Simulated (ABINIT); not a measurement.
The system is CsI.

```
CELL_PARAMETERS angstrom
4.56670 0.00000 0.00000
0.00000 4.56670 0.00000
0.00000 0.00000 4.56670
ATOMIC_POSITIONS crystal
Cs 0.00000 0.00000 0.00000
I 0.50000 0.50000 0.50000
```

Base run:

| Quantity | Value |
| --- | --- |
| Program | ABINIT 10.8.3 (patched build) |
| Functional | BLYP |
| Potentials or basis | JTH PAW PBE v2.0 |
| Cutoff | 544 eV |
| k mesh | 6 × 6 × 6 |
| Occupations | fermi-dirac, width 0.05 eV |
| Spin | no spin polarisation |

Its results: band gap on the k mesh 3.94 eV, indirect (least direct gap 4.03 eV); pressure 1.9 GPa.

**Question.** The run is repeated on the same cell with these changes: functional from BLYP to HCTH407. What comes out?

**Answer.** Band gap on the k mesh 4.45 eV, indirect (least direct gap 4.54 eV); pressure 3.0 GPa.

Caveats: the PAW data sets were made with another functional, which shifts forces and pressure a little; spin-orbit coupling is left out, which moves the levels of the heavy elements.

Wall times with 2 atoms in the input: HCTH407 band structure, 36 s; BLYP band structure, 37 s. They ran on one thread of Arm Neoverse V2. Launch command: `abinit run.abi > log 2>&1`. Each time covers all that its run computed. The hosts were shared with other jobs.
